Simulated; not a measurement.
**HgO: energies, forces and stress near the listed structure**

How do energy, forces, pressure and gap of HgO change under random distortions, swapped elements, distortions that keep the symmetry, other functionals? Each case is one self-consistent run.

Computed with an electronic-structure code (DFT PBE, scalar-relativistic, plane waves, PAW, unless a step's input says otherwise).

**1. The structure to begin with**

Symmetry: Fm-3m, No. 225, cubic system. The conventional cell has a = 4.934 Å, b = 4.934 Å, c = 4.934 Å, α = 90.00°, β = 90.00°, γ = 90.00°. Around Hg (site symmetry m-3m) lie 6 O at 2.47 Å. Around O (site symmetry m-3m) lie 6 Hg at 2.47 Å.

Structure file:

```
Hg O
1.0
     0.00000    2.46688    2.46688
     2.46688    0.00000    2.46688
     2.46688    2.46688    0.00000
Hg O
1 1
Cartesian
  0.0000 0.0000 0.0000
  2.4669 2.4669 2.4669
```

The structure comes from the Materials Project (structure only).

**2. Random moves and strain, cell strained**

What differs from the listed cell: strain xx, yy, zz, yz, xz, xy = +1.7, +2.1, +0.4, -0.7, +0.5, -0.2 %; atoms moved by 0.10 Å root mean square, at most 0.10 Å.

input.yaml reads:

```yaml
crystal:
  lattice:
    - [0.0081900516, 2.5019374074, 2.4598030458]
    - [2.5208090624, -0.0209438367, 2.488936934]
    - [2.5051196865, 2.5153819198, -0.0052544608]
  atoms:
    - { symbol: Hg, position: [-0.0109733619, 0.022725034, -0.027524613] }
    - { symbol: O, position: [0.5109733619, 0.477274966, 0.527524613] }
basis:
  ecutwfc: 420
kpoints:
  mp_grid: { grid: [12, 12, 12] }
hamiltonian:
  xc: pbe
scf:
  occupations: { method: gaussian, width: 0.1 }
output:
  forces: true
  stress: true
  eigenvalues: true
```

Launch:

```sh
$ dft run input.yaml --threads 1 --pin off --max-ram 1331MiB --backend cpu --events-out ev --progress --plain --runs-dir out
```

Standard output (excerpt; [...] marks lines left out):

```text
Warning: RAYON_NUM_THREADS=1 ignored (pool sized by the plan → 1); use --threads N
[...]
Pseudopotentials: kind: paw
Pseudopotential: Hg, paw, valence charge 20, recommended cutoff 420 eV (normal), Hg.paw
Pseudopotential: O, paw, valence charge 6, recommended cutoff 420 eV (normal), O.paw
Functional definition: PBE
[...]
Crystal: 2 atoms, lattice volume = 31.308 Å³
Basis set: ecut = 420 eV, 609 PW (Γ), exchange–correlation on 48×48×48 points (8 copies of the dense FFT grid, shifted against one another)
Bands: 17, of which v1, the nominal top of the filled ones, is band 13 counted from 1 (12 counted from 0)
Symmetry: 1 space group operations
Space group: P1 (ITA 1), of the structure as read, at distance tolerance 3.2e-5 Å
k-points: 868 of 1728 (time reversal used)
[...]
SCF iter   1: F=—  HF=-14378.615329 eV  |F-HF|=—  |Δ(HF+E_count)|=         —  Δρ=1.44e-3  dr2=2.39e-4  ethr=1.77e-3  ⟨swp⟩=5.1  Hψ=66036  notcnv=0
[...]
SCF iter   6: F=-14378.616511 eV  HF=-14378.616511 eV  |F-HF|=6.00e-9  |Δ(HF+E_count)|=   8.17e-8  Δρ=6.45e-6  dr2=1.52e-8  ethr=3.85e-10  ⟨swp⟩=4.9  Hψ=57334  notcnv=0
[...]
SCF converged after 6 iterations
Free energy (F): -14378.616511 eV
[...]
E sigma→0 (E₀):  -14378.615112 eV
Entropy (-TS):   -0.002798 eV (-1.399 meV/atom)
Fermi energy:    11.368181 eV
[...]
--- Forces (eV/Å), atoms counted from 1 ---
  atom   1  Hg     0.00930753     0.23677850    -0.06684650
  atom   2  O     -0.00930519    -0.23676080     0.06683929
[...]
--- Stress (GPa, compression-positive) ---
       -4.338694      -0.018008      -0.219643
       -0.018008      -1.507328       0.628001
       -0.219644       0.628001      -4.274663
  P = ⅓ Tr σ = -3.3736 GPa (-33.736 kbar)
--- Band table (eV; the first three rows and the last of 868) ---
  k-point 0: bands = ["-101.6819", "-50.1843", "-50.1812", "-50.1761", "-5.6963", "5.9714", "6.0048", "6.0671", "6.1732", "6.3945", "8.9696", "9.9219", "9.9898", "10.1067", "24.7965", "26.5575", "26.6902"]
[...]
```

Wall time 66 s (1 thread of an x86-64 CPU, shared host); peak memory 0.74 GiB.

Sizes of the forces (eV/Å): Hg1 0.25, O2 0.25.

**3. A random distortion, cell strained**

What differs from the listed cell: strain xx, yy, zz, yz, xz, xy = -3.3, -5.0, -1.1, +0.9, -0.9, +1.7 %; atoms moved by 0.10 Å root mean square, at most 0.10 Å.

input.yaml reads:

```yaml
crystal:
  lattice:
    - [0.0196857263, 2.3657161282, 2.4613818509]
    - [2.3643100049, 0.0643856463, 2.416681931]
    - [2.4283502875, 2.3850564909, 0.0003453636]
  atoms:
    - { symbol: Hg, position: [0.0345598068, -0.0172951048, -0.0092363521] }
    - { symbol: O, position: [0.4654401932, 0.5172951048, 0.5092363521] }
basis:
  ecutwfc: 420
kpoints:
  mp_grid: { grid: [14, 14, 14] }
hamiltonian:
  xc: pbe
scf:
  occupations: { method: gaussian, width: 0.1 }
output:
  forces: true
  stress: true
  eigenvalues: true
  populations: true
```

Launch:

```sh
$ dft run input.yaml --threads 1 --pin off --max-ram 1331MiB --backend cpu --events-out ev --progress --plain --runs-dir out
```

Standard output (excerpt; [...] marks lines left out):

```text
Warning: RAYON_NUM_THREADS=1 ignored (pool sized by the plan → 1); use --threads N
[...]
[... 4 set-up lines as earlier in the session ...]
[...]
Crystal: 2 atoms, lattice volume = 27.263 Å³
Basis set: ecut = 420 eV, 533 PW (Γ), exchange–correlation on 48×48×48 points (8 copies of the dense FFT grid, shifted against one another)
Bands: 17, of which v1, the nominal top of the filled ones, is band 13 counted from 1 (12 counted from 0)
[... 1 set-up line as earlier in the session ...]
Space group: P1 (ITA 1), of the structure as read, at distance tolerance 3.0e-5 Å
k-points: 1376 of 2744 (time reversal used)
[...]
SCF converged after 6 iterations
Free energy (F): -14378.500806 eV
[...]
E sigma→0 (E₀):  -14378.499856 eV
Entropy (-TS):   -0.001901 eV (-0.950 meV/atom)
Fermi energy:    14.333538 eV
[...]
--- Forces (eV/Å), atoms counted from 1 ---
  atom   1  Hg     0.39850332    -0.50671723    -0.21561404
  atom   2  O     -0.39850587     0.50671447     0.21561985
[...]
--- Stress (GPa, compression-positive) ---
       15.114394       0.722577       0.861739
        0.722578      16.106394      -0.959870
        0.861739      -0.959870      13.127545
  P = ⅓ Tr σ = 14.7828 GPa (147.828 kbar)
--- Band table (eV; the first three rows and the last of 1376) ---
  k-point 0: bands = ["-99.0293", "-47.5551", "-47.5386", "-47.5287", "-3.8426", "8.2952", "8.4369", "8.5512", "8.7822", "8.8236", "11.8552", "12.2384", "12.3790", "12.5078", "27.5514", "30.6250", "31.2813"]
[...]
--- Löwdin populations: 2 sites ---
  site symbol       q [e]
     0     Hg     18.7831
     1      O      7.0431
  spilling = 0.006687 (of n_electrons = 26.000000)
```

It took 2.2 min on 1 thread of an x86-64 CPU, shared host; peak memory 0.9 GiB.

By site:

```
atom  Löwdin electrons
 Hg1             18.78
  O2              7.04
```

The Löwdin counts miss 0.17 of the 26 electrons, which the atomic orbitals do not span, so they are no charges.

Sizes of the forces (eV/Å): Hg1 0.68, O2 0.68.

**4. A change within the space group**

Against the listed cell: strain xx, yy, zz, yz, xz, xy = -1.5, -1.5, -1.5, +0.0, +0.0, +0.0 %.

input.yaml reads:

```yaml
crystal:
  lattice:
    - [0.0, 2.430027768, 2.430027768]
    - [2.430027768, 0.0, 2.430027768]
    - [2.430027768, 2.430027768, 0.0]
  atoms:
    - { symbol: Hg, position: [0.0, 0.0, 0.0] }
    - { symbol: O, position: [0.5, 0.5, 0.5] }
basis:
  ecutwfc: 420
kpoints:
  mp_grid: { grid: [14, 14, 14] }
hamiltonian:
  xc: pbe
scf:
  occupations: { method: gaussian, width: 0.1 }
output:
  forces: true
  stress: true
  eigenvalues: true
```

Launch:

```sh
$ dft run input.yaml --threads 1 --pin off --max-ram 1331MiB --backend cpu --events-out ev --progress --plain --runs-dir out
```

Standard output (excerpt; [...] marks lines left out):

```text
Warning: RAYON_NUM_THREADS=1 ignored (pool sized by the plan → 1); use --threads N
[...]
[... 4 set-up lines as earlier in the session ...]
[...]
Crystal: 2 atoms, lattice volume = 28.699 Å³
Basis set: ecut = 420 eV, 537 PW (Γ), exchange–correlation on 48×48×48 points (8 copies of the dense FFT grid, shifted against one another)
Bands: 17, of which v1, the nominal top of the filled ones, is band 13 counted from 1 (12 counted from 0)
Symmetry: 48 space group operations
Space group: Fm-3m (ITA 225), of the structure as read, at distance tolerance 3.1e-5 Å
k-points: 104 of 2744
[...]
SCF iter   1: F=—  HF=-14378.646365 eV  |F-HF|=—  |Δ(HF+E_count)|=         —  Δρ=2.23e-3  dr2=1.31e-3  ethr=1.77e-3  ⟨swp⟩=4.8  Hψ=7746  notcnv=0
[...]
SCF iter   6: F=-14378.647171 eV  HF=-14378.647171 eV  |F-HF|=6.01e-9  |Δ(HF+E_count)|=   7.47e-8  Δρ=5.44e-6  dr2=9.80e-9  ethr=3.85e-10  ⟨swp⟩=3.9  Hψ=5556  notcnv=0
[...]
SCF converged after 6 iterations
Free energy (F): -14378.647171 eV
[...]
E sigma→0 (E₀):  -14378.645585 eV
Entropy (-TS):   -0.003173 eV (-1.586 meV/atom)
Fermi energy:    13.184186 eV
[...]
--- Forces (eV/Å), atoms counted from 1 ---
  atom   1  Hg    -0.00000000     0.00000000     0.00000000
  atom   2  O      0.00000000    -0.00000000    -0.00000000
[...]
--- Stress (GPa, compression-positive) ---
        4.689342       0.000000       0.000000
        0.000000       4.689342       0.000000
        0.000000       0.000000       4.689342
  P = ⅓ Tr σ = 4.6893 GPa (46.893 kbar)
--- Band table (eV; the first three rows and the last of 104) ---
  k-point 0: bands = ["-100.0490", "-48.5541", "-48.5541", "-48.5541", "-4.4920", "7.5747", "7.5747", "7.5747", "7.9732", "7.9732", "10.6971", "11.2745", "11.2745", "11.2745", "26.5812", "29.9188", "29.9188"]
[...]
```

It took 4.8 s on 1 thread of an x86-64 CPU, shared host; peak memory 0.35 GiB.

**5. Another functional, on a distorted cell: r2SCAN**

Against the listed cell: strain xx, yy, zz, yz, xz, xy = +3.1, +3.1, +3.1, +0.0, +0.0, +0.0 %.

input.yaml reads:

```yaml
crystal:
  lattice:
    - [0.0, 2.5439730938, 2.5439730938]
    - [2.5439730938, 0.0, 2.5439730938]
    - [2.5439730938, 2.5439730938, 0.0]
  atoms:
    - { symbol: Hg, position: [0.0, 0.0, 0.0] }
    - { symbol: O, position: [0.5, 0.5, 0.5] }
basis:
  ecutwfc: 500
kpoints:
  mp_grid: { grid: [14, 14, 14] }
hamiltonian:
  xc: r2scan
scf:
  occupations: { method: gaussian, width: 0.1 }
output:
  forces: true
  stress: true
  eigenvalues: true
```

Launch:

```sh
$ dft run input.yaml --threads 1 --pin off --max-ram 1331MiB --backend cpu --events-out ev --progress --plain --runs-dir out
```

Standard output (excerpt; [...] marks lines left out):

```text
Warning: RAYON_NUM_THREADS=1 ignored (pool sized by the plan → 1); use --threads N
[...]
[... 1 set-up line as earlier in the session ...]
Pseudopotential: Hg, paw, valence charge 20, recommended cutoff 500 eV (meta_gga), Hg.paw
Pseudopotential: O, paw, valence charge 6, recommended cutoff 500 eV (meta_gga), O.paw
Functional definition: r2SCAN
[...]
Crystal: 2 atoms, lattice volume = 32.928 Å³
Basis set: ecut = 500 eV, 869 PW (Γ), exchange–correlation on 108×108×108 points (64 copies of the dense FFT grid, shifted against one another)
Bands: 17, of which v1, the nominal top of the filled ones, is band 13 counted from 1 (12 counted from 0)
[... 1 set-up line as earlier in the session ...]
Space group: Fm-3m (ITA 225), of the structure as read, at distance tolerance 3.2e-5 Å
k-points: 104 of 2744
[...]
SCF iter   1: F=—  HF=-14394.079437 eV  |F-HF|=—  |Δ(HF+E_count)|=         —  Δρ=1.24e-2  dr2=4.02e-2  dr2_τ=5.77e-2  ethr=1.77e-3  ⟨swp⟩=5.3  Hψ=8071  notcnv=0
[...]
SCF iter   7: F=-14394.081385 eV  HF=-14394.081385 eV  |F-HF|=4.61e-9  |Δ(HF+E_count)|=   8.67e-8  Δρ=7.22e-6  dr2=1.30e-8  dr2_τ=1.64e-9  ethr=3.85e-10  ⟨swp⟩=5.0  Hψ=7209  notcnv=0
[...]
SCF converged after 7 iterations
Free energy (F): -14394.081385 eV
[...]
E sigma→0 (E₀):  -14394.079798 eV
Entropy (-TS):   -0.003175 eV (-1.587 meV/atom)
Fermi energy:    10.141438 eV
[...]
--- Forces (eV/Å), atoms counted from 1 ---
  atom   1  Hg    -0.00000000    -0.00000000     0.00000000
  atom   2  O      0.00000000    -0.00000000     0.00000000
[...]
--- Stress (GPa, compression-positive) ---
      -13.202589      -0.000000       0.000000
       -0.000000     -13.202589       0.000000
        0.000000       0.000000     -13.202589
  P = ⅓ Tr σ = -13.2026 GPa (-132.026 kbar)
--- Band table (eV; the first three rows and the last of 104) ---
  k-point 0: bands = ["-105.1871", "-53.0805", "-53.0805", "-53.0805", "-7.5536", "4.6877", "4.6877", "4.6877", "5.0062", "5.0062", "7.9744", "8.7824", "8.7824", "8.7824", "24.1421", "26.0836", "26.0836"]
[...]
```

It took 13 s on 1 thread of an x86-64 CPU, shared host; peak memory 0.45 GiB.

**6. One element swapped, cell strained: Hg → Cd, first probe**

Against the listed cell: Cd takes all sites of Hg, and lengths are scaled by 1.036 as a first guess of the size; strain xx, yy, zz, yz, xz, xy = -0.4, -0.4, -0.4, +0.0, +0.0, +0.0 %.

input.yaml reads:

```yaml
crystal:
  lattice:
    - [0.0, 2.5472818566, 2.5472818566]
    - [2.5472818566, 0.0, 2.5472818566]
    - [2.5472818566, 2.5472818566, 0.0]
  atoms:
    - { symbol: Cd, position: [0.0, 0.0, 0.0] }
    - { symbol: O, position: [0.5, 0.5, 0.5] }
basis:
  ecutwfc: 420
kpoints:
  mp_grid: { grid: [6, 6, 6] }
hamiltonian:
  xc: pbe
scf:
  occupations: { method: gaussian, width: 0.1 }
output:
  forces: true
  stress: true
  eigenvalues: true
```

Launch:

```sh
$ dft run input.yaml --threads 1 --pin off --max-ram 1331MiB --backend cpu --events-out ev --progress --plain --runs-dir out
```

Standard output (excerpt; [...] marks lines left out):

```text
Warning: RAYON_NUM_THREADS=1 ignored (pool sized by the plan → 1); use --threads N
[...]
[... 1 set-up line as earlier in the session ...]
Pseudopotential: Cd, paw, valence charge 20, recommended cutoff 420 eV (normal), Cd.paw
[... 2 set-up lines as earlier in the session ...]
[...]
Crystal: 2 atoms, lattice volume = 33.057 Å³
Basis set: ecut = 420 eV, 645 PW (Γ), exchange–correlation on 50×50×50 points (8 copies of the dense FFT grid, shifted against one another)
Bands: 17, of which v1, the nominal top of the filled ones, is band 13 counted from 1 (12 counted from 0)
[... 2 set-up lines as earlier in the session ...]
k-points: 16 of 216
[...]
SCF iter   1: F=—  HF=-8821.091467 eV  |F-HF|=—  |Δ(HF+E_count)|=         —  Δρ=2.04e-3  dr2=1.08e-3  ethr=1.77e-3  ⟨swp⟩=5.4  Hψ=1188  notcnv=0
[...]
SCF iter   6: F=-8821.091814 eV  HF=-8821.091814 eV  |F-HF|=7.39e-9  |Δ(HF+E_count)|=   3.93e-8  Δρ=4.78e-6  dr2=8.25e-9  ethr=1.23e-10  ⟨swp⟩=2.0  Hψ=961  notcnv=0
[...]
SCF converged after 6 iterations
Free energy (F): -8821.091814 eV
[...]
E sigma→0 (E₀):  -8821.091115 eV
Entropy (-TS):   -0.001398 eV (-0.699 meV/atom)
Fermi energy:    8.585828 eV
[...]
--- Forces (eV/Å), atoms counted from 1 ---
  atom   1  Cd    -0.00000000    -0.00000000    -0.00000000
  atom   2  O      0.00000000     0.00000000     0.00000000
[...]
--- Stress (GPa, compression-positive) ---
      -15.523350       0.000000       0.000000
        0.000000     -15.523350       0.000000
       -0.000000      -0.000000     -15.523350
  P = ⅓ Tr σ = -15.5234 GPa (-155.234 kbar)
--- Band table (eV; the first three rows and the last of 16) ---
  k-point 0: bands = ["-92.0016", "-53.0808", "-53.0808", "-53.0808", "-7.4753", "1.9473", "1.9473", "1.9473", "2.1264", "2.1264", "7.6562", "7.8417", "7.8417", "7.8417", "22.6149", "23.4441", "23.4441"]
[...]
```

Wall time 1.9 s (1 thread of an x86-64 CPU, shared host); peak memory 0.29 GiB.

**7. Substitution of an element, cell strained: Hg → Cd**

input.yaml: that of step 6 with these lines changed.

```diff
@@ -11,3 +11,3 @@
 kpoints:
-  mp_grid: { grid: [6, 6, 6] }
+  mp_grid: { grid: [14, 14, 14] }
 hamiltonian:
```

Launch:

```sh
$ dft run input.yaml --threads 1 --pin off --max-ram 1331MiB --backend cpu --events-out ev --progress --plain --runs-dir out
```

Standard output (excerpt; [...] marks lines left out):

```text
Warning: RAYON_NUM_THREADS=1 ignored (pool sized by the plan → 1); use --threads N
[...]
[... 4 set-up lines as earlier in the session ...]
[...]
Crystal: 2 atoms, lattice volume = 33.057 Å³
Basis set: ecut = 420 eV, 645 PW (Γ), exchange–correlation on 50×50×50 points (8 copies of the dense FFT grid, shifted against one another)
Bands: 17, of which v1, the nominal top of the filled ones, is band 13 counted from 1 (12 counted from 0)
[... 2 set-up lines as earlier in the session ...]
k-points: 104 of 2744
[...]
SCF iter   1: F=—  HF=-8821.089749 eV  |F-HF|=—  |Δ(HF+E_count)|=         —  Δρ=2.06e-3  dr2=1.11e-3  ethr=1.77e-3  ⟨swp⟩=5.2  Hψ=7808  notcnv=0
[...]
SCF iter   6: F=-8821.090088 eV  HF=-8821.090088 eV  |F-HF|=7.00e-9  |Δ(HF+E_count)|=   3.86e-8  Δρ=4.63e-6  dr2=7.83e-9  ethr=1.11e-10  ⟨swp⟩=2.0  Hψ=6220  notcnv=0
[...]
SCF converged after 6 iterations
Free energy (F): -8821.090088 eV
[...]
E sigma→0 (E₀):  -8821.089602 eV
Entropy (-TS):   -0.000973 eV (-0.486 meV/atom)
Fermi energy:    8.576418 eV
[...]
--- Forces (eV/Å), atoms counted from 1 ---
  atom   1  Cd    -0.00000000     0.00000000    -0.00000000
  atom   2  O      0.00000000    -0.00000000     0.00000000
[...]
--- Stress (GPa, compression-positive) ---
      -15.519068       0.000000       0.000000
        0.000000     -15.519068       0.000000
        0.000000       0.000000     -15.519068
  P = ⅓ Tr σ = -15.5191 GPa (-155.191 kbar)
--- Band table (eV; the first three rows and the last of 104) ---
  k-point 0: bands = ["-92.0006", "-53.0799", "-53.0799", "-53.0799", "-7.4754", "1.9480", "1.9480", "1.9480", "2.1271", "2.1271", "7.6563", "7.8416", "7.8416", "7.8416", "22.6150", "23.4443", "23.4443"]
[...]
```

Run time: 6.2 s. Hardware: 1 thread of an x86-64 CPU, shared host; peak memory 0.35 GiB.

**8. Another functional, on a distorted cell: PBEsol**

The change: strain xx, yy, zz, yz, xz, xy = +2.0, +2.0, +2.0, +0.0, +0.0, +0.0 %.

input.yaml reads:

```yaml
crystal:
  lattice:
    - [0.0, 2.5170840691, 2.5170840691]
    - [2.5170840691, 0.0, 2.5170840691]
    - [2.5170840691, 2.5170840691, 0.0]
  atoms:
    - { symbol: Hg, position: [0.0, 0.0, 0.0] }
    - { symbol: O, position: [0.5, 0.5, 0.5] }
basis:
  ecutwfc: 420
kpoints:
  mp_grid: { grid: [14, 14, 14] }
hamiltonian:
  xc: pbesol
scf:
  occupations: { method: gaussian, width: 0.1 }
output:
  forces: true
  stress: true
  eigenvalues: true
```

Launch:

```sh
$ dft run input.yaml --threads 1 --pin off --max-ram 1331MiB --backend cpu --events-out ev --progress --plain --runs-dir out
```

Standard output (excerpt; [...] marks lines left out):

```text
Warning: RAYON_NUM_THREADS=1 ignored (pool sized by the plan → 1); use --threads N
[...]
[... 3 set-up lines as earlier in the session ...]
Functional definition: PBEsol
[...]
Crystal: 2 atoms, lattice volume = 31.895 Å³
Basis set: ecut = 420 eV, 609 PW (Γ), exchange–correlation on 48×48×48 points (8 copies of the dense FFT grid, shifted against one another)
Bands: 17, of which v1, the nominal top of the filled ones, is band 13 counted from 1 (12 counted from 0)
[... 2 set-up lines as earlier in the session ...]
k-points: 104 of 2744
[...]
SCF iter   1: F=—  HF=-14226.595160 eV  |F-HF|=—  |Δ(HF+E_count)|=         —  Δρ=1.56e-2  dr2=7.09e-2  ethr=1.77e-3  ⟨swp⟩=5.1  Hψ=7821  notcnv=0
[...]
SCF iter   7: F=-14226.579875 eV  HF=-14226.579875 eV  |F-HF|=2.07e-9  |Δ(HF+E_count)|=   5.69e-8  Δρ=3.25e-6  dr2=2.80e-9  ethr=3.85e-10  ⟨swp⟩=4.9  Hψ=6648  notcnv=0
[...]
SCF converged after 7 iterations
Free energy (F): -14226.579875 eV
[...]
E sigma→0 (E₀):  -14226.578115 eV
Entropy (-TS):   -0.003521 eV (-1.761 meV/atom)
Fermi energy:    10.862058 eV
[...]
--- Forces (eV/Å), atoms counted from 1 ---
  atom   1  Hg    -0.00000000     0.00000000     0.00000000
  atom   2  O      0.00000000    -0.00000000     0.00000000
[...]
--- Stress (GPa, compression-positive) ---
      -12.047350       0.000000      -0.000000
       -0.000000     -12.047350       0.000000
       -0.000000       0.000000     -12.047350
  P = ⅓ Tr σ = -12.0473 GPa (-120.473 kbar)
--- Band table (eV; the first three rows and the last of 104) ---
  k-point 0: bands = ["-102.2349", "-50.6668", "-50.6668", "-50.6668", "-5.9935", "5.6014", "5.6014", "5.6014", "5.9147", "5.9147", "8.3483", "9.3878", "9.3878", "9.3878", "24.1578", "26.2469", "26.2469"]
[...]
```

Run time: 6.2 s. Hardware: 1 thread of an x86-64 CPU, shared host; peak memory 0.35 GiB.

**9. All points side by side**

```
step                                                case  energy (meV/atom)  pressure (GPa)  largest force (eV/Å)  gap on the mesh (eV)
   2              random moves and strain, cell strained               +0.0            -3.4                  0.25                  0.00
   3                  a random distortion, cell strained             +57.6*            14.8                  0.68                  0.00
   4                     a change within the space group             -15.2*             4.7                  0.00                  0.00
   5     another functional, on a distorted cell: r2SCAN                n/a           -13.2                  0.00                  0.00
   7  substitution of an element, cell strained: Hg → Cd                n/a           -15.5                  0.00                  0.00
   8     another functional, on a distorted cell: PBEsol                n/a           -12.0                  0.00                  0.00
```

Energies are counted from step 2, with the smearing taken to zero; a star marks another k mesh, which can shift energies by itself, so starred rows don't rank against the others. Other atoms or functionals have another zero of energy (n/a). A gap of 0.00 means none on the mesh at this level.

In words: Among the distorted cells of the listed formula and level the largest force, 0.68 eV/Å, comes in step 3, shared by 2 atoms. The distorted cells of the listed formula and level show no gap on the mesh. The runs treat Hg without spin-orbit coupling. Spin polarisation is off in the runs that give these values; a magnetic solution could lie lower.
